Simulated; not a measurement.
## Magnetic states of MnV2O6

```xyz
18
Lattice="9.2890 -3.5350 0.0000 4.6445 1.7675 0.0000 -2.6033 0.0000 6.2419" Properties=species:S:1:pos:R:3 pbc="T T T"
Mn    0.0000    0.0000    0.0000
V     6.6011    0.0000    2.1996
V     0.0846    0.0000    4.0422
O     5.8011    0.0000    0.7234
O     0.8845    0.0000    5.5184
O     8.2187    0.0000    1.8002
O    -1.5330    0.0000    4.4417
O     4.9773    0.0000    3.5204
O     1.7083    0.0000    2.7214
Mn    4.6445   -1.7675    0.0000
V    11.2456   -1.7675    2.1996
V     4.7291   -1.7675    4.0422
O    10.4456   -1.7675    0.7234
O     5.5290   -1.7675    5.5184
O    12.8632   -1.7675    1.8002
O     3.1115   -1.7675    4.4417
O     9.6218   -1.7675    3.5204
O     6.3528   -1.7675    2.7214
```

Method: r2SCAN with U_eff = 2.7 eV on Mn d, U_eff = 1.0 eV on V d (all-electron-ortho-atomic projectors), PAW datasets, plane waves to 500 eV, 4×7×4 Γ-centred mesh, fermi-dirac occupations of width 0.050 eV. The atoms are fixed and numbered as listed; spin is collinear, without spin-orbit coupling.

Different starts of the self-consistent cycle ended in different solutions. Their moments in μB:

```csv
state,Mn1,Mn10,other atoms together,size of the net moment a cell
A,0.00,0.00,0.00,0.00
B,4.17,4.17,0.29,10.00
C,4.17,-4.17,0.00,0.00
```

Site moments are taken in small spheres that don't touch (radius about 0.4 of the atom's shortest bond), so those of the magnetic atoms read low, and they needn't add up to the net moment. State A was run without spin polarisation.

Task: What is the order in energy at zero smearing?

Result: State B (parallel moments) is lowest; C (antiparallel, compensated) lies 1.2 meV above it, A (without moments) lies 535 meV above it, all counted an atom of the cell.

Task: Which states have a gap on the mesh, and what pressure does each exert on this cell?

Result: A: no gap, -7.0 GPa; B: gap 1.64 eV, -0.6 GPa; C: gap 1.82 eV, -0.6 GPa (positive in compression). Moments take up room: without them the pressure is lower, so that state wants a smaller cell.

Task: What do states B and C say about the exchange?

Result: Between B and C the moments keep their size (4.17 against 4.17 μB in the mean), so the difference mostly measures the exchange between the flipped sites: the parallel order gains 11 meV for each Mn atom. The nearest flipped pair stands 3.54 Å apart. Flipped pairs are linked through O; the widest Mn–O–Mn angle among the nearer links is 105°, at 3.54 Å between the metal atoms.

Task: How much does the cell gain by forming moments?

Result: 535 meV an atom of the cell, or 4819 meV for each Mn atom, against state A, which has none. A run without spin would miss this and give wrong energies and forces. That state isn't the paramagnet, which keeps its moments, so this is no ordering energy, and a U raises it further by its penalty on part-filled orbitals.

Of 4 runs begun from atoms with typed moments, each in a different pattern, 1 ended in state B: one start isn't enough to call a state the ground state.

The cell is that of a Crystallography Open Database entry, unchanged but doubled along one cell vector so that moments can oppose.

Caveats: only orders that fit this cell and collinear spins were tried, so the true order may need a larger cell or canted moments; atoms and cell are not relaxed, and each state would relax in its own way; the U is a value in common use, not computed for this crystal; the k mesh is coarse, so differences of a few meV are uncertain where a state is a metal; one start a pattern, so a lower state of the same pattern may exist.
